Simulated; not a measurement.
**MgH₁₂SeO₉: field gradients at two levels of theory**

Cell: a Materials Project structure (computed, not necessarily an observed phase), atoms as given.

```
CELL_PARAMETERS angstrom
4.48830 2.59132 3.02124
-4.48830 2.59132 3.02124
0.00000 -5.18264 3.02124
ATOMIC_POSITIONS crystal
Mg 0.99399 0.99399 0.99399
H 0.04381 0.96069 0.45098
H 0.45098 0.04381 0.96069
H 0.96069 0.45098 0.04381
H 0.26060 0.86313 0.36101
H 0.36101 0.26060 0.86313
H 0.86313 0.36101 0.26060
H 0.71784 0.92536 0.58297
H 0.58297 0.71784 0.92536
H 0.92536 0.58297 0.71784
H 0.81682 0.18617 0.61749
H 0.61749 0.81682 0.18617
H 0.18617 0.61749 0.81682
Se 0.47663 0.47663 0.47663
O 0.50852 0.75616 0.42372
O 0.42372 0.50852 0.75616
O 0.75616 0.42372 0.50852
O 0.11865 0.92737 0.31467
O 0.31467 0.11865 0.92737
O 0.92737 0.31467 0.11865
O 0.85503 0.03596 0.65724
O 0.65724 0.85503 0.03596
O 0.03596 0.65724 0.85503
```

Atom numbers follow the list; atoms alike are taken as one site, whose name carries the number of the first.

First run. Level of theory: DFT, PBE, plane waves and PAW, scalar-relativistic, 420 eV cutoff, Γ-centred 4×4×4 k-points, Fermi–Dirac smearing 0.02 eV.

```tsv
site	atom	V_zz (10²¹ V/m²)	η
Mg	1	-0.085	0.00
H2	2	3.25	0.14
H5	5	2.90	0.15
H8	8	2.48	0.15
H11	11	2.77	0.13
Se	14	-32.8	0.00
O15	15	13.32	0.06
O18	18	-14.01	0.70
O21	21	-11.31	0.78
```

Second run. The same atoms and settings, except that the functional is r2SCAN and the cutoff is 500 eV.

(1) Given the first result, estimate the second.

## Answers

(1) 

```tsv
site	atom	V_zz	η	change of V_zz
Mg	1	-0.073	0.00	+0.01
H2	2	3.16	0.14	-0.09
H5	5	2.80	0.15	-0.10
H8	8	2.38	0.16	-0.10
H11	11	2.68	0.13	-0.09
Se	14	-34.7	0.00	-1.87
O15	15	14.11	0.05	+0.79
O18	18	-14.27	0.71	-0.26
O21	21	-11.70	0.77	-0.39
```

The largest change of V_zz is on Se, from -32.8 to -34.7. In per cent, |V_zz| changes by -4 to -3 on H, +6 on Se, +2 to +6 on O (all sites that start above 0.5).

The lattice is static: at room temperature water may turn and average the couplings of its hydrogen.
For the first run: The largest force is 0.3 eV/Å, so the atoms aren't at the calculated equilibrium and relaxing them would move these values.
For the second run: The largest force is 1.0 eV/Å, so the atoms aren't at the calculated equilibrium and relaxing them would move these values.

Of two timed runs behind this (inputs of 23 atoms), the shorter took 23 s of wall time and the longer 53 s, on one thread of Arm Neoverse V2. Launch command: `dft run input.yaml --threads 1 --pin off --max-ram 2560MiB --backend cpu --events-out ev --progress --plain --runs-dir out`. The hosts were shared, and the program was a development build.
